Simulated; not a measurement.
Wanted: the native input for a run.

- Task: density of states
- Functional: PBEsol
- Potentials or basis: all-electron LAPW, scalar-relativistic
- Cutoff: 289 eV (chosen from the basis error)
- Basis error allowed: 0.001 eV/atom
- k mesh: 11 × 11 × 11
- Occupations: fermi-dirac, width 0.05 eV
- Spin: collinear spin, ferromagnetic start
- Starting moments: [0.0, 1.0] μB
- Hubbard terms: Ni d U = 8 eV, Pt d U = 8 eV

NiPt:

```
Pt Ni
1.0
     1.35360    0.78150    4.22965
    -1.35360    0.78150    4.22965
     0.00000   -1.56300    4.22965
Pt Ni
1 1
Cartesian
  0.0000 0.0000 6.3445
  0.0000 0.0000 0.0000
```

The cell comes from a database or a generator and needn't be the stable form of this composition.

The input as run:

input.yaml

```yaml
crystal:
  lattice:
    - [1.3535998424, 0.7815012334, 4.2296453483]
    - [-1.3535998424, 0.7815012334, 4.2296453483]
    - [0.0, -1.5630024668, 4.2296453483]
  atoms:
    - { symbol: Pt, position: [0.5, 0.5, 0.5] }
    - { symbol: Ni, position: [0.0, 0.0, 0.0], spin: 1.0 }
kpoints:
  mp_grid: { grid: [11, 11, 11] }
scf:
  occupations: { method: fermi_dirac, width: 0.05 }
hamiltonian:
  xc: pbesol
  pseudopotentials: { kind: all_electron, lapw: { basis_error: 0.001 } }
  hubbard:
    sites: [{ species: Ni, l: d, u_eff: 8 }, { species: Pt, l: d, u_eff: 8 }]
    double_counting: fll
    projectors: ortho-atomic
magnetization:
  spin_polarized: true
output:
  forces: true
  stress: true
  eigenvalues: true
  dos: { projected: false, de: 0.1, e_range: [-20, 6] }
  hubbard: {}
```

Potentials or basis: all-electron LAPW, scalar-relativistic.

Command:

```bash
$ dft run input.yaml --threads 2 --pin off --max-ram 6144MiB --backend cpu --events-out ev --progress --plain --runs-dir out
```

It gave:

| Property | Result |
| --- | --- |
| Pressure | 8.9 GPa |
| Band gap on the k mesh | none (metal or under the smearing width) |
| Net moment | 1.32 μB per cell |
| Absolute moment | 1.54 μB per cell |
| Site moments | Pt +0.04; Ni +1.33 μB |

Caveat: the magnetic state may not be the lowest; U is the effective U less J, on atomic orbitals that reach past the spheres; the U is typed as a test and isn't derived for this compound.

Wall time 3.9 min on 2 threads of Arm Neoverse V1 (shared host), peak memory 2.2 GiB.
